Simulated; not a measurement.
**MgSi under changes of volume**

One of the cells (17.355 Å³/atom); the others are scaled copies at fixed shape and fractional positions:

```
Si Mg
1.0
     2.90839    0.00000    0.00000
     0.00000    2.90839    0.00000
     0.00000    0.00000    4.10343
Si Mg
1 1
Direct
  0.50000 0.50000 0.50000
  0.00000 0.00000 0.00000
```

The cell comes from a database or a generator and needn't be the stable form of this composition.

```yaml
Program: an electronic-structure code
Functional: PBE
Potentials_or_basis: built-in PAW
Cutoff: "420 eV (not typed: the program's choice for these potentials)"
k_mesh: 9 × 9 × 7
Occupations: fermi-dirac, width 0.05 eV
Spin: no spin polarisation
```

| volume (Å³/atom) | energy over the lowest point (meV/atom) | pressure (GPa) |
| --- | --- | --- |
| 16.314 | ? | ? |
| 16.661 | 5.98 | 2.8 |
| 17.008 | 1.48 | 1.4 |
| 17.355 | 0.00 | 0.1 |
| 17.702 | 1.26 | -1.1 |
| 18.049 | 4.97 | -2.2 |
| 18.396 | 10.90 | -3.2 |

Task: What does the run at 16.314 Å³/atom give?

Result: Energy over the lowest point 13.83 meV/atom; pressure 4.4 GPa.

Worked out: A Birch-Murnaghan fit of order 3 (a polynomial in V^(-2/3)) to the other rows has its minimum at 17.36 Å³/atom with B0 = V·E''(V) = 63 GPa and B' = 4.2 at fixed shape and positions, which overstates the stiffness. It gives 13.85 meV/atom at 16.314 Å³/atom, against the run's 13.83, and -dE/dV = 4.5 GPa, against 4.4.

Energies are extrapolated to zero smearing.

Timing: 7 timed runs behind this (PBE single point; inputs of 2 atoms) took 0.4 to 0.58 s of wall time each (median 0.55 s), on 2 threads of Intel Xeon 6975P-C (Granite Rapids). Launch command: `dft run input.yaml --threads 2 --pin off --max-ram 5120MiB --backend cpu --events-out ev --progress --plain --runs-dir out`. The hosts were shared, so the times are rough. The program was a development build.
